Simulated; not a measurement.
HgSe: band structure with HSE03

Crystal: HgSe.

```
Hg Se
1.0
     0.00000    2.90461    2.90461
     2.90461    0.00000    2.90461
     2.90461    2.90461    0.00000
Hg Se
1 1
Direct
  0.00000 0.00000 0.00000
  0.50000 0.50000 0.50000
```

Measurements of this composition are mostly on another form, of space group No. 216.

```json
{"Program": "unnamed code", "Task": "band structure", "Functional": "HSE03", "Potentials or basis": "built-in PAW", "Cutoff": "420 eV (not typed: the program's choice for these potentials)", "k mesh": "4 × 4 × 4", "Occupations": "fermi-dirac, width 0.05 eV", "Spin": "no spin polarisation", "Path": "[[\"G\", \"X\", \"W\", \"K\", \"G\", \"L\", \"U\", \"W\", \"L\", \"K\"], [\"U\", \"X\"]]", "Points for each segment of the path": "4"}
```

| Quantity | Value |
| --- | --- |
| Pressure | -1.6 GPa |
| Band gap on the k mesh | none (metal or under the smearing width) |

Levels at the corners of the path, in eV from the Fermi level:
```tsv
point	band 16	band 17	band 18	band 19	band 20	band 21
Γ	-1.17	-1.17	-1.17	-1.08	9.69	9.69
X	-4.64	-2.60	-2.60	-1.94	6.50	9.95
W	-4.09	-3.57	-3.57	2.30	6.17	7.85
K	-4.57	-3.99	-1.68	0.73	6.65	8.64
Γ	-1.17	-1.17	-1.17	-1.08	9.69	9.69
L	-5.77	-0.01	-0.01	3.20	5.04	5.57
U	-4.57	-3.99	-1.68	0.73	6.65	8.64
W	-4.09	-3.57	-3.57	2.30	6.17	7.85
L	-5.77	-0.01	-0.01	3.20	5.04	5.57
K	-4.57	-3.99	-1.68	0.73	6.65	8.64
U	-4.57	-3.99	-1.68	0.73	6.65	8.64
X	-4.64	-2.60	-2.60	-1.94	6.50	9.95
```

Wall time 32 s on 1 × NVIDIA H100 80GB HBM3 with 2 threads of AMD EPYC 7R13 Processor (Zen 3), on a shared host, peak memory 1.7 GiB.

Caveat: the k mesh is coarse (spacing up to 0.47 Å⁻¹), so the values aren't converged, least of all with exact exchange; spin-orbit coupling is left out, which moves the levels of the heavy elements; the PAW data sets come from PBE, with cores solved anew for the run's functional, which leaves a small shift of forces and pressure; the thresholds are loose for stress.
